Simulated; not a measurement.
# YbNi2 (Fd-3m): further runs

The runs below take YbNi2 through single point, relaxation of cell and atoms, with PBE, LDA.

Everything below comes from runs of the program. Logs are shortened: lines on timing, memory, paths and dates and some standing lists are left out, and cuts for length are marked.

## 1. The crystal as given

The structure is cubic, space group Fd-3m (No. 227). The conventional cell has a = 7.099 Å, b = 7.099 Å, c = 7.099 Å, α = 90.00°, β = 90.00°, γ = 90.00°. Yb (site symmetry -43m) is surrounded by 12 Ni at 2.94 Å and 4 Yb at 3.07 Å. Ni (site symmetry -3m) has 6 Ni at 2.51 Å as nearest neighbours.

## 2. Single point, PBE, collinear spin, ferromagnetic start

input.yaml

```yaml
crystal:
  lattice:
    - [0.0, 3.5495, 3.5495]
    - [3.5495, 0.0, 3.5495]
    - [3.5495, 3.5495, 0.0]
  atoms:
    - { symbol: Yb, position: [0.75, 0.75, 0.75], spin: 1.0 }
    - { symbol: Yb, position: [0.5, 0.5, 0.5], spin: 1.0 }
    - { symbol: Ni, position: [0.125, 0.625, 0.125], spin: 1.0 }
    - { symbol: Ni, position: [0.125, 0.125, 0.625], spin: 1.0 }
    - { symbol: Ni, position: [0.625, 0.125, 0.125], spin: 1.0 }
    - { symbol: Ni, position: [0.125, 0.125, 0.125], spin: 1.0 }
hamiltonian:
  xc: pbe
  pseudopotentials: { kind: paw }
magnetization:
  spin_polarized: true
kpoints:
  mp_grid: { grid: [7, 7, 7] }
scf:
  occupations: { method: gaussian, width: 0.012 }
output:
  forces: true
  stress: true
  eigenvalues: true
```

Potentials or basis: built-in PAW.

Command:

```bash
> dft run input.yaml --threads 2 --pin off --max-ram 5632MiB --backend cpu --events-out ev --progress --plain --runs-dir out
```

The log of the run:

```text
Warning: where an SCF of this run starts from atoms to list the orders of its open shells, Yb (sites 0, 1, from 0) starts with 0.44 μB on its 4f shell and 0.44 μB on its 5d shell, in the place of the 1.00 μB that the deck gives it: its open shells can hold no more by Hund's first rule. To start from spheres of the given moment, type scf.initial_density.shell_occupations: []
Warning: RAYON_NUM_THREADS=2 ignored (pool sized by the plan → 2); use --threads N
Engine: dft, x86_64-unknown-linux-gnu
Pseudopotentials: kind: paw
Pseudopotential: Yb, paw, valence charge 24, recommended cutoff 420 eV (normal), Yb.paw
Pseudopotential: Ni, paw, valence charge 18, recommended cutoff 420 eV (normal), Ni.paw
Functional definition: PBE
  parameter kappa = 0.804
  parameter beta = 0.06672455060314922
  exchange = pbe_x(kappa = kappa, mu = beta*pi^2/3)
  correlation = pbe_c(beta = beta)
Crystal: 6 atoms, lattice volume = 89.440 Å³
Basis set: ecut = 420 eV, 1807 PW (Γ), exchange–correlation on 72×72×72 points (8 copies of the dense FFT grid, shifted against one another)
Bands: 76, of which v1, the nominal top of the filled ones, is band 60 counted from 1 (59 counted from 0)
Symmetry: 48 space group operations
Space group: Fd-3m (ITA 227), of the structure as read, at distance tolerance 4.5e-5 Å
Magnetic group: BNS 227.128 (UNI 1630), of the structure as read, at distance tolerance 4.5e-5 Å
k-points: 20 of 343
Non-local potential: Yb, projectors of the file, l = 0: 3, l = 1: 2, l = 2: 2, l = 3: 3
Non-local potential: Ni, projectors of the file, l = 0: 3, l = 1: 2, l = 2: 3, l = 3: 1
PAW form: soft (Blöchl's): semilocal exchange-correlation on the pseudo side does not see the compensation charge
PAW one-centre angular grid: Yb, 590 points (default); XC on 64 Gauss nodes
PAW one-centre angular grid: Ni, 590 points (default); XC on 64 Gauss nodes
Initial density: superposition of atomic densities (chi_scale 0.1, normalization cell)
Starting moments: Σ|m| = 6 μB on 6 of 6 sites
Initial wavefunctions: pseudopotential atomic-orbital guess
[... 36 lines left out ...]
Fermi energy:    17.474037 eV
--- Per-component energies (eV) ---
  E_band       = -827.680930
  E_kinetic    = 1864.991767
  E_local      = -24553.728765  (includes V_loc(G=0)·N_el)
  E_nonlocal   = 3612.830463
  E_hartree    = 10478.160672
  E_xc         = -675.745009
  E_vxc        = -857.197303  (∫ρ·V_xc dr)
  E_paw        = -21214.654091  (= ΣΔE_a)
  E_vpaw       = -1850.914102  (= ΣTr[D̂ρ^β])
  E_aug_tail   = 0.002051  (compensation charges beyond the density's cutoff)
  E_ewald      = -20462.698318
  E_smearing   = -0.000225  (= −TS)
  E_closure    = -0.000000  (closes the sum)
  Σ components = -50950.841455   (vs F -50950.841455, Δ=0.00e0)
--- Forces (eV/Å), atoms counted from 1 ---
  atom   1  Yb    -0.00000000     0.00000000     0.00000000
  atom   2  Yb    -0.00000000     0.00000000    -0.00000000
  atom   3  Ni     0.00000000    -0.00000000     0.00000000
  atom   4  Ni     0.00000000    -0.00000000     0.00000000
  atom   5  Ni     0.00000000    -0.00000000    -0.00000000
  atom   6  Ni     0.00000000    -0.00000000    -0.00000000
  max |Σ_I F_I| component: 7.23e-19 eV/Å
--- Stress (GPa, compression-positive) ---
        1.949595      -0.000000       0.000000
        0.000000       1.949595       0.000000
        0.000000       0.000000       1.949595
  P = ⅓ Tr σ = 1.9496 GPa (19.496 kbar)
--- Band table (eV; the first three rows and the last of 40) ---
  k-point 0 ↑: bands = ["-85.5410", "-85.5210", "-85.5210", "-85.5210", "-46.1112", "-45.9873", "-45.9873", "-45.9873", "-45.9013", "-45.9013", "-45.8736", "-45.8736", "-45.8736", "-45.8440", "-45.8440", "-45.8440", "-33.6773", "-33.5541", "-6.2103", "-6.2103", "-6.2103", "-5.7232", "-5.7232", "-5.7232", "9.9788", "13.7456", "14.0765", "14.0765", "14.0765", "15.0002", "15.0002", "15.1072", "15.1072", "15.1072", "16.4251", "16.4251", "16.4251", "16.4932", "16.4932", "16.4932", "16.5714", "16.5714", "17.0153", "17.0574", "17.0574", "17.0574", "17.0679", "17.1316", "17.1316", "17.1316", "17.1898", "17.1898", "17.1898", "17.2770", "17.2770", "17.2770", "17.3611", "17.3611", "17.4177", "17.4177", "17.4177", "18.0125", "18.0125", "18.0125", "18.4069", "20.0901", "20.0901", "20.0901", "24.4906", "25.2622", "25.2622", "25.7708", "25.7708", "25.7708", "28.3468", "28.3468"]
  k-point 1 ↑: bands = ["-85.5403", "-85.5218", "-85.5210", "-85.5210", "-46.1059", "-45.9891", "-45.9858", "-45.9858", "-45.9002", "-45.9002", "-45.8771", "-45.8738", "-45.8738", "-45.8464", "-45.8464", "-45.8440", "-33.6728", "-33.5586", "-6.2222", "-6.2222", "-6.2114", "-5.7272", "-5.7106", "-5.7106", "10.2196", "13.7911", "14.1066", "14.1066", "14.1180", "14.9855", "15.0239", "15.0239", "15.1261", "15.1261", "16.2881", "16.3230", "16.3230", "16.3968", "16.3968", "16.4696", "16.5255", "16.5255", "16.9006", "16.9414", "16.9414", "16.9976", "17.0704", "17.0704", "17.0812", "17.1185", "17.1185", "17.1196", "17.2061", "17.2082", "17.2082", "17.2171", "17.2171", "17.2726", "17.4177", "17.5266", "17.8966", "17.8966", "18.0783", "18.3626", "18.3626", "20.0697", "20.0697", "20.8337", "24.9324", "25.0563", "25.0563", "25.6758", "25.8452", "25.8452", "27.0807", "27.3470"]
  k-point 2 ↑: bands = ["-85.5384", "-85.5237", "-85.5210", "-85.5210", "-46.0927", "-45.9945", "-45.9824", "-45.9824", "-45.8966", "-45.8966", "-45.8852", "-45.8749", "-45.8749", "-45.8523", "-45.8523", "-45.8440", "-33.6609", "-33.5704", "-6.2469", "-6.2469", "-6.2196", "-5.7298", "-5.6842", "-5.6842", "10.8939", "13.7093", "14.1878", "14.1878", "14.3235", "14.6722", "15.0807", "15.0807", "15.2203", "15.2203", "15.8759", "16.0344", "16.0396", "16.0396", "16.0940", "16.0940", "16.4218", "16.4849", "16.4849", "16.7169", "16.7169", "16.9483", "17.0435", "17.0435", "17.0917", "17.1275", "17.1275", "17.1337", "17.1626", "17.1903", "17.1903", "17.2256", "17.2256", "17.2481", "17.2584", "17.4178", "18.1757", "18.5398", "18.5398", "18.8216", "18.8216", "20.0216", "20.0216", "21.3758", "24.5734", "24.5734", "24.8279", "25.7391", "26.1449", "26.1449", "26.3434", "26.3434"]
  k-point 19 ↓: bands = ["-85.2741", "-85.2713", "-85.2626", "-85.2626", "-45.7584", "-45.7390", "-45.6871", "-45.6869", "-45.6660", "-45.6597", "-45.6526", "-45.6458", "-45.6326", "-45.6318", "-45.6294", "-45.6206", "-33.5798", "-33.5628", "-6.3261", "-6.2985", "-6.0068", "-5.8971", "-5.5864", "-5.5656", "12.8017", "13.2483", "14.0677", "14.4248", "14.8655", "15.0048", "15.2049", "15.2354", "15.2853", "15.3642", "15.5301", "15.6652", "15.7107", "15.8205", "16.0210", "16.0451", "16.3069", "16.3981", "16.4453", "16.5307", "16.8861", "16.9953", "17.1667", "17.1703", "17.2019", "17.2114", "17.2258", "17.2364", "17.2564", "17.2876", "17.3065", "17.3298", "17.3362", "17.3370", "17.3576", "17.3612", "17.5141", "17.9853", "19.5025", "20.0002", "20.2988", "20.3323", "21.4261", "21.4430", "22.7159", "23.1994", "23.6841", "24.0760", "26.6533", "26.6742", "27.2061", "28.0416"]
```

Run time: 60 s. Hardware: 2 threads of Intel Xeon at 2.50GHz (Skylake/Cascade Lake), shared host; peak memory 0.59 GiB.

What came out:

```
Free energy            : -50950.8415 eV
Pressure               : 1.9 GPa
Band gap on the k mesh : none (metal or under the smearing width)
Net moment             : 0.97 μB per cell
Absolute moment        : 1.18 μB per cell
Site moments           : Yb +0.11; Ni +0.21 μB
```

Levels at points of the mesh, in eV from the Fermi level:
Spin up:
```tsv
k point	band 58	band 59	band 60	band 61	band 62	band 63
(0.00, 0.00, 0.00)	-0.11	-0.06	-0.06	-0.06	0.54	0.54
```
Spin down:
```csv
k point,band 55,band 56,band 57,band 58,band 59,band 60,band 61,band 62,band 63,band 64
"(0.00, 0.00, 0.00)",-0.14,-0.11,-0.11,-0.11,0.25,0.25,0.25,0.53,0.53,0.53
```

Caveat: spin-orbit coupling is left out, which moves the levels of the heavy elements; without U or exact exchange the f levels are misplaced, which can close gaps and shift moments and volumes. The state reached can hang on the start; a lower one may exist.

## 3. Relaxation of cell and atoms, LDA, collinear spin, ferromagnetic start

input.yaml: that of step 2 with these lines changed.

```diff
@@ -13,3 +13,3 @@
 hamiltonian:
-  xc: pbe
+  xc: lda
   pseudopotentials: { kind: paw }
@@ -20,3 +20,3 @@
 scf:
-  occupations: { method: gaussian, width: 0.012 }
+  occupations: { method: fermi_dirac, width: 0.05 }
 output:
@@ -24,2 +24,9 @@
   stress: true
-  eigenvalues: true
+  write_density: true
+  write_potential: true
+  elf: true
+  volumetric_format: npy
+relax:
+  f_tol: 0.01
+  max_steps: 40
+  cell: { stress_tol: 0.05 }
```

Potentials or basis: built-in PAW.

Command:

```bash
> dft run input.yaml --threads 2 --pin off --max-ram 5632MiB --backend cpu --events-out ev --progress --plain --runs-dir out
```

The log of the run:

```text
Warning: where an SCF of this run starts from atoms to list the orders of its open shells, Yb (sites 0, 1, from 0) starts with 0.44 μB on its 4f shell and 0.44 μB on its 5d shell, in the place of the 1.00 μB that the deck gives it: its open shells can hold no more by Hund's first rule. To start from spheres of the given moment, type scf.initial_density.shell_occupations: []
Warning: RAYON_NUM_THREADS=2 ignored (pool sized by the plan → 2); use --threads N
[... 4 set-up lines as earlier in the session ...]
Functional definition: SPW92
  exchange = slater_x
  correlation = pw_c
Crystal: 6 atoms, lattice volume = 89.440 Å³
Basis set: ecut = 420 eV, 1807 PW (Γ)
Bands: 76, of which v1, the nominal top of the filled ones, is band 60 counted from 1 (59 counted from 0)
[... 2 set-up lines as earlier in the session ...]
Magnetic group: BNS 227.128 (UNI 1630), of the structure as read, at distance tolerance 4.5e-5 Å
k-points: 20 of 343
[... 3 set-up lines as earlier in the session ...]
PAW frozen core: Yb, regenerated for the run's functional, and the local potential with it (the file was generated under x = pbe(κ = 0.804, μ = 0.2195149727645171), c = pbe(β = 0.06672455060314922))
PAW frozen core: Ni, regenerated for the run's functional, and the local potential with it (the file was generated under x = pbe(κ = 0.804, μ = 0.2195149727645171), c = pbe(β = 0.06672455060314922))
[... 3 set-up lines as earlier in the session ...]
Starting moments: Σ|m| = 6 μB on 6 of 6 sites
[... 1 set-up line as earlier in the session ...]
Functional: x = slater, c = lda
iter 1 solved again at ethr=3.04e-3 eV; its pass at ethr=3.10e-3 eV (dr2=3.65e0 eV) is discarded
SCF iter   1: F=—  HF=-50213.704234 eV  |F-HF|=—  |Δ(HF+E_count)|=         —  Δρ=6.62e-2 (↑6.62e-2 ↓2.87e-2)  dr2=3.65e0  dr2_m=7.65e-1  M=2.862 μB ∫|m|=3.386 μB  β_m=0.30  ethr=3.04e-3  ⟨swp⟩=1.1  Hψ=16337  notcnv=0
Mixer restart at iter 1: flushing history
preconditioner: auto → Kerker (q_TF=auto, 2.865 Å⁻¹)  [metal: Δε(μ)=0.004 eV  Ē_g=9.392 eV  σ=0.050 eV  W_gap=0.02  n_scr=26 (ndim 8)  ℏωp=36.0 eV  f_vac=0.000  D(μ)=12.98/eV (n_scr^D=180)]
spin=Collinear: Kerker preconditioning applied to the charge; magnetization (m = ρ↑ − ρ↓) channel mixes plain (no charge-response kernel on spin).
SCF iter   2: F=—  HF=-50212.603147 eV  |F-HF|=—  |Δ(HF+E_count)|=    1.10e0  Δρ=4.33e-2 (↑2.68e-2 ↓4.33e-2)  dr2=1.91e0  dr2_m=7.24e-1  M=2.373 μB ∫|m|=3.052 μB  β_m=0.33  ethr=3.04e-3  ⟨swp⟩=3.1  Hψ=5845  notcnv=0
[... 111 lines left out ...]
--- Per-component energies (eV) ---
  E_band       = -661.058592
  E_kinetic    = 1880.767446
  E_local      = -23628.383263  (includes V_loc(G=0)·N_el)
  E_nonlocal   = 3636.131920
  E_hartree    = 10084.632822
  E_xc         = -677.332698
  E_vxc        = -863.765326  (∫ρ·V_xc dr)
  E_paw        = -20475.339440  (= ΣΔE_a)
  E_vpaw       = -1855.076746  (= ΣTr[D̂ρ^β])
  E_aug_tail   = 0.001569  (compensation charges beyond the density's cutoff)
  E_ewald      = -21043.800570
  E_core_change = 6.104013  (= ΣΔE_core)
  E_smearing   = -0.095115  (= −TS)
  E_closure    = 0.000000  (closes the sum)
  Σ components = -50217.313317   (vs F -50217.313317, Δ=0.00e0)
--- Forces (eV/Å), atoms counted from 1 ---
  atom   1  Yb    -0.00000000     0.00000000     0.00000000
  atom   2  Yb     0.00000000    -0.00000000     0.00000000
  atom   3  Ni    -0.00000000     0.00000000    -0.00000000
  atom   4  Ni    -0.00000000     0.00000000     0.00000000
  atom   5  Ni    -0.00000000    -0.00000000     0.00000000
  atom   6  Ni    -0.00000000    -0.00000000     0.00000000
  max |Σ_I F_I| component: 4.19e-18 eV/Å
--- Stress (GPa, compression-positive) ---
        0.023162       0.000000       0.000000
       -0.000000       0.023162       0.000000
        0.000000       0.000000       0.023162
  P = ⅓ Tr σ = 0.0232 GPa (0.232 kbar)
--- Band table (eV; the first three rows and the last of 40) ---
  k-point 0 ↑: bands = ["-83.3489", "-83.3183", "-83.3183", "-83.3183", "-44.3643", "-44.2179", "-44.2179", "-44.2179", "-44.1592", "-44.1592", "-44.0923", "-44.0923", "-44.0923", "-44.0785", "-44.0785", "-44.0785", "-32.2534", "-32.0799", "-4.8602", "-4.8602", "-4.8602", "-4.2418", "-4.2418", "-4.2418", "10.9713", "14.7668", "15.1414", "15.1414", "15.1414", "16.1779", "16.1779", "16.3373", "16.3373", "16.3373", "17.7722", "17.7722", "17.7722", "17.8487", "17.8487", "17.8487", "17.9542", "17.9542", "18.3476", "18.3823", "18.3823", "18.3823", "18.4083", "18.4874", "18.4874", "18.4874", "18.4990", "18.4990", "18.5636", "18.5636", "18.5636", "18.6530", "18.6530", "18.6530", "18.9726", "18.9726", "18.9726", "19.4148", "19.4148", "19.4148", "19.8420", "21.6391", "21.6391", "21.6391", "26.5955", "27.0046", "27.0046", "27.8119", "27.8119", "27.8119", "30.6622", "30.6622"]
  k-point 1 ↑: bands = ["-83.3478", "-83.3195", "-83.3183", "-83.3183", "-44.3569", "-44.2173", "-44.2148", "-44.2148", "-44.1574", "-44.1574", "-44.1005", "-44.0940", "-44.0940", "-44.0816", "-44.0816", "-44.0785", "-32.2469", "-32.0863", "-4.8754", "-4.8754", "-4.8623", "-4.2471", "-4.2253", "-4.2253", "11.2347", "14.8237", "15.1753", "15.1753", "15.1991", "16.1933", "16.2050", "16.2050", "16.3418", "16.3418", "17.6245", "17.6333", "17.6333", "17.7481", "17.7481", "17.8164", "17.8953", "17.8953", "18.2292", "18.3017", "18.3017", "18.3281", "18.4021", "18.4021", "18.4149", "18.4680", "18.4680", "18.4738", "18.5798", "18.5798", "18.5798", "18.6025", "18.6025", "18.6479", "18.9497", "18.9725", "19.2341", "19.2341", "19.4636", "19.8398", "19.8398", "21.5953", "21.5953", "22.4130", "26.7805", "26.7805", "27.0352", "27.7684", "27.8848", "27.8848", "29.1281", "29.4800"]
  k-point 2 ↑: bands = ["-83.3449", "-83.3224", "-83.3183", "-83.3183", "-44.3386", "-44.2152", "-44.2079", "-44.2079", "-44.1512", "-44.1512", "-44.1214", "-44.1031", "-44.1031", "-44.0858", "-44.0858", "-44.0785", "-32.2302", "-32.1030", "-4.9070", "-4.9070", "-4.8760", "-4.2482", "-4.1908", "-4.1908", "11.9635", "14.7823", "15.2677", "15.2677", "15.4453", "15.8346", "16.2665", "16.2665", "16.4186", "16.4186", "17.1782", "17.3285", "17.3330", "17.3330", "17.4077", "17.4077", "17.7534", "17.8407", "17.8407", "18.1237", "18.1237", "18.2741", "18.3643", "18.3643", "18.4395", "18.4719", "18.4719", "18.4837", "18.5245", "18.5559", "18.5559", "18.6022", "18.6022", "18.6286", "18.6314", "18.9725", "19.5840", "19.9768", "19.9768", "20.3067", "20.3067", "21.5100", "21.5100", "23.0131", "26.2912", "26.2912", "26.6779", "27.8503", "28.1854", "28.1854", "28.3335", "28.3335"]
  k-point 19 ↓: bands = ["-83.3358", "-83.3315", "-83.3183", "-83.3183", "-44.2825", "-44.2555", "-44.1824", "-44.1819", "-44.1517", "-44.1429", "-44.1333", "-44.1234", "-44.1051", "-44.1041", "-44.1002", "-44.0882", "-32.1784", "-32.1546", "-5.0400", "-5.0028", "-4.6326", "-4.4924", "-4.0947", "-4.0671", "13.8983", "14.3626", "15.2377", "15.4849", "15.8844", "15.9821", "16.2288", "16.2436", "16.2806", "16.4011", "16.6097", "16.7399", "16.7870", "16.9172", "17.1158", "17.1642", "17.4391", "17.5641", "17.5855", "17.6963", "18.0749", "18.1938", "18.4082", "18.4122", "18.4426", "18.4530", "18.4673", "18.4924", "18.5148", "18.5498", "18.5830", "18.5991", "18.6035", "18.6078", "18.6234", "18.6280", "18.8392", "19.4138", "20.9220", "21.4259", "21.8230", "21.8520", "22.9192", "23.0138", "24.3012", "24.8104", "25.3532", "25.7367", "28.5728", "28.6245", "29.2786", "30.2138"]
--- Relaxed structure (3 steps of the walk, 3 accepted, 1 SCFs on fresh bases) ---
  F+E_penalty+E_count = -50217.31331705 eV   max|allowed force component| = 1.542e-18 eV/Å   (the final SCF, on the basis selected at the relaxed cell)
  cell:  # Å, volume = 82.2333 Å³
    - [1.7833802115134561e-34, 3.4514843189436935, 3.451484318943693]
    - [3.4514843189436935, -9.299053960034451e-34, 3.451484318943693]
    - [3.4514843189436935, 3.4514843189436935, -8.025210951810555e-34]
  atoms:
    - { symbol: Yb, position: [0.75, 0.75, 0.75] }
    - { symbol: Yb, position: [0.5, 0.5, 0.5] }
    - { symbol: Ni, position: [0.125, 0.6250000000000001, 0.12499999999999994] }
    - { symbol: Ni, position: [0.125, 0.125, 0.6250000000000001] }
    - { symbol: Ni, position: [0.6250000000000001, 0.125, 0.12499999999999994] }
    - { symbol: Ni, position: [0.125, 0.125, 0.125] }
```

Run time: 3.2 min. Hardware: 2 threads of Intel Xeon at 2.50GHz (Skylake/Cascade Lake), shared host; peak memory 0.6 GiB.

Results:

| Item | Value |
| --- | --- |
| Free energy | -50217.3133 eV |
| Relaxed volume | 13.71 Å³/atom |
| Relaxed cell | a = 4.881 Å, b = 4.881 Å, c = 4.881 Å, α = 60.00°, β = 60.00°, γ = 60.00° |
| Space group after relaxing (to 0.05 Å) | Fd-3m (No. 227) |
| Energy gained by relaxing | 39.7 meV/atom |
| Ionic steps | 4 |
| Pressure after relaxing | 0.0 GPa |
| Band gap on the k mesh | none (metal or under the smearing width) |
| Net moment | 0.00 μB per cell |
| Absolute moment | 0.00 μB per cell |

The path:
```tsv
step	energy change (eV)	largest force (eV/Å)	volume (Å³)
1	0.0000	0.0000	89.44
2	-0.2409	0.0000	82.40
3	-0.2411	0.0000	82.23
4	-0.2384	0.0000	82.23
```

Final structure:
```
Yb Ni
1.0
     0.00000    3.45148    3.45148
     3.45148    0.00000    3.45148
     3.45148    3.45148    0.00000
Yb Ni
2 4
Direct
  0.75000 0.75000 0.75000
  0.50000 0.50000 0.50000
  0.12500 0.62500 0.12500
  0.12500 0.12500 0.62500
  0.62500 0.12500 0.12500
  0.12500 0.12500 0.12500
```

Caveat: the plane-wave basis is chosen anew once the cell has moved, so the energies of steps on either side of that aren't comparable; spin-orbit coupling is left out, which moves the levels of the heavy elements; without U or exact exchange the f levels are misplaced, which can close gaps and shift moments and volumes; the PAW data sets come from PBE, with cores solved anew for the run's functional, which leaves a small shift of forces and pressure; the starting moments weren't kept.
